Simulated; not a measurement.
A run of the program:

Contents of input.yaml:

```yaml
crystal:
  lattice:
    - [4.371, 0.0, 0.0]
    - [0.0, 4.371, 0.0]
    - [0.0, 0.0, 8.45]
  atoms:
    - { symbol: I, position: [0.5, 0.0, 0.3] }
    - { symbol: I, position: [0.0, 0.5, 0.7] }
    - { symbol: Sr, position: [0.5, 0.0, 0.8] }
    - { symbol: Sr, position: [0.0, 0.5, 0.2] }
    - { symbol: H, position: [0.5, 0.5, 0.0] }
    - { symbol: H, position: [0.0, 0.0, 0.0] }
hamiltonian:
  xc: lda
  pseudopotentials: { kind: paw }
kpoints:
  mp_grid: { grid: [6, 6, 3] }
  band_path:
    path:
      - [[0.0, 0.0, 0.0], [0.0, 0.5, 0.0], [0.5, 0.5, 0.0], [0.0, 0.0, 0.0], [0.0, 0.0, 0.5], [0.0, 0.5, 0.5], [0.5, 0.5, 0.5], [0.0, 0.0, 0.5]]
      - [[0.0, 0.5, 0.0], [0.0, 0.5, 0.5]]
      - [[0.5, 0.5, 0.0], [0.5, 0.5, 0.5]]
    npoints: 14
scf:
  occupations: { method: fermi_dirac, width: 0.05 }
  n_extra_bands: 15
output:
  forces: true
  stress: true
  eigenvalues: true
  fatbands: true
```

Potentials or basis: built-in PAW.

Run with:

```bash
$ dft run input.yaml --threads 2 --pin off --max-ram 5632MiB --backend cpu --events-out ev --progress --plain --runs-dir out
```

Hardware: 2 threads of Arm Neoverse V2, on a shared host.

**Question.** How long does it take, and how much memory?

**Answer.** Wall time 24 s on 2 threads of Arm Neoverse V2, with other jobs on the host, peak memory 0.63 GiB. Counts: scf iterations 7, plane waves 3189, k points 20, bands 43.
